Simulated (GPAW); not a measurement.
SnS2 (Berndtite-2T), 3 atoms in the cell. The structure is trigonal, space group P-3m1 (No. 164). Conventional cell: a = 3.639 Å, b = 3.639 Å, c = 5.868 Å, α = 90.00°, β = 90.00°, γ = 120.00°. Around Sn (site symmetry -3m) lie 6 S at 2.56 Å. S (site symmetry 3m) is surrounded by 3 Sn at 2.56 Å. 

| Quantity | Value |
| --- | --- |
| Program | GPAW 26.7.0 |
| Task | band structure |
| Functional | GLLB-SC |
| Potentials or basis | the program's PAW data sets (release 1.2.1) made for this functional |
| Cutoff | 600 eV |
| Basis | pw |
| k mesh | 6 × 6 × 3 |
| Occupations | fermi-dirac, width 0.05 eV |
| Spin | no spin polarisation |
| Maxiter | 150 |
| Band path | GMKGALHA,LM,KH |
| Band points | 60 |

Potentials or basis: the program's PAW data sets (release 1.2.1) made for this functional, pw.

The run is started by

```console
$ OMP_NUM_THREADS=1 python run.py
```

Hardware: 1 thread of Intel(R) Xeon(R) 6975P-C (Granite Rapids) (shared host).

**Question.** Estimate the wall time of this run.

**Answer.** Run time: 35 s on 1 thread of Intel(R) Xeon(R) 6975P-C (Granite Rapids), on a shared host, peak memory 0.3 GiB. Counts: scf iterations 20.
